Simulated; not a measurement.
Crystal: Li3ClO.

```
Cl O Li
1.0
     3.90834    0.00000    0.00000
     0.00000    3.90834    0.00000
     0.00000    0.00000    3.90834
Cl O Li
1 1 3
Direct
  0.00000 0.00000 0.00000
  0.50000 0.50000 0.50000
  0.50000 0.50000 0.00000
  0.50000 0.00000 0.50000
  0.00000 0.50000 0.50000
```

The cell comes from a database or a generator and needn't be the stable form of this composition.

Base run:

```yaml
Program: an electronic-structure code
Functional: HSE06
Potentials_or_basis: built-in PAW
Cutoff: 420 eV
Density_cutoff: 1680 eV
k_mesh: 4 × 4 × 4
Occupations: fixed
Spin: no spin polarisation
```

Its results: band gap on the k mesh 6.28 eV, indirect (least direct gap 6.37 eV).

The run is repeated on the same cell with these changes: functional from HSE06 to PBE0; level from hse06 to pbe0. What comes out?

Band gap on the k mesh 7.00 eV, indirect (least direct gap 7.10 eV).

Not every run made on this cell is shown here.

Time and hardware: two timed runs behind this (inputs of 5 atoms) took 17 s of wall time each, on one NVIDIA H100 GPU, with 2 threads of AMD EPYC 7R13 (Zen 3). The hosts were shared, so the times are rough. The program was a development build.
